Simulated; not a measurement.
This script for the program, Python API starts 5 runs on ZnCdS₂, space group P-4m2. What input does the engine get in each?

Script `zncds2_kconv.py`:
```python
"""k-point test for ZnCdS2."""

import warnings

import dft as az

params = {
    "xc": "pbesol",
    "filling": "fixed",
}

warnings.simplefilter("ignore", az.DeckWarning)

cell = (
    az.Lattice.of((3.95435425, 0.0, 0.0), (0.0, 3.95435425, 0.0), (0.0, 0.0, 5.71911689))
    .atom("Zn", (0.0, 0.0, 0.5))
    .atom("Cd", (0.5, 0.5, 0.0))
    .atom("S", (0.5, 0.0, 0.27642094))
    .atom("S", (0.0, 0.5, 0.72357906))
)

calculation = (
    cell.calculation()
    .functional(params["xc"])
    .basis(35 * az.Ry)
    .occupations(params["filling"])
)

rows = []
for value in [(2, 2, 2), (4, 4, 2), (4, 4, 4), (6, 6, 4), (8, 8, 6)]:
    r = calculation.kpoints(*value).run(threads=1, pin="off").report
    rows.append((value, r["free_energy_ev"] / len(r["lattice"]["sites"]), r["n_iterations"], r["n_kpoints"]))

print("        mesh   F/atom (eV)    iterations      k-points")
for row in rows:
    print(f"{str(row[0]):>12s}  {row[1]:12.5f}  {row[2]:12d}  {row[3]:12d}")

# differences from the last row
for row in rows[:-1]:
    shift = 1000 * (row[1] - rows[-1][1])
    print(f"{row[0]}: {shift:+.2f} meV/atom" + ("  (within 5 meV)" if abs(shift) < 5 else ""))
```

Run 1:
```yaml
crystal:
  lattice:
    - [3.95435425, 0.0, 0.0]
    - [0.0, 3.95435425, 0.0]
    - [0.0, 0.0, 5.71911689]
  atoms:
    - { symbol: Zn, position: [0.0, 0.0, 0.5] }
    - { symbol: Cd, position: [0.5, 0.5, 0.0] }
    - { symbol: S, position: [0.5, 0.0, 0.27642094] }
    - { symbol: S, position: [0.0, 0.5, 0.72357906] }
basis:
  ecutwfc: 476.19925930478996
kpoints:
  mp_grid:
    grid: [2, 2, 2]
hamiltonian:
  xc: pbesol
scf:
  occupations:
    method: fixed
```

Run 2, against run 1:
```diff
-    grid: [2, 2, 2]
+    grid: [4, 4, 2]
```

Run 3, against run 1:
```diff
-    grid: [2, 2, 2]
+    grid: [4, 4, 4]
```

Run 4, against run 1:
```diff
-    grid: [2, 2, 2]
+    grid: [6, 6, 4]
```

Run 5, against run 1:
```diff
-    grid: [2, 2, 2]
+    grid: [8, 8, 6]
```

```console
$ python zncds2_kconv.py
        mesh   F/atom (eV)    iterations      k-points
   (2, 2, 2)   -3309.20185             7             6
   (4, 4, 2)   -3309.38928             7            12
   (4, 4, 4)   -3309.39045             7            18
   (6, 6, 4)   -3309.39720             7            30
   (8, 8, 6)   -3309.39776             7            60
(2, 2, 2): +195.91 meV/atom
(4, 4, 2): +8.49 meV/atom
(4, 4, 4): +7.31 meV/atom
(6, 6, 4): +0.56 meV/atom  (within 5 meV)
```

From 6×6×4 on it stays within 5 meV an atom of the value at 8×8×6; the first row (2×2×2) is off by 195.9 meV and the last but one by 0.56 meV.

Caveats:
- The structure comes from a database of computed cells and needn't be a stable or known phase.
- Shifts are counted from the finest mesh, which is itself no proven limit.
- Finished in 30 s on 1 thread of Arm Neoverse V1, on a shared host, peak memory 0.46 GiB.
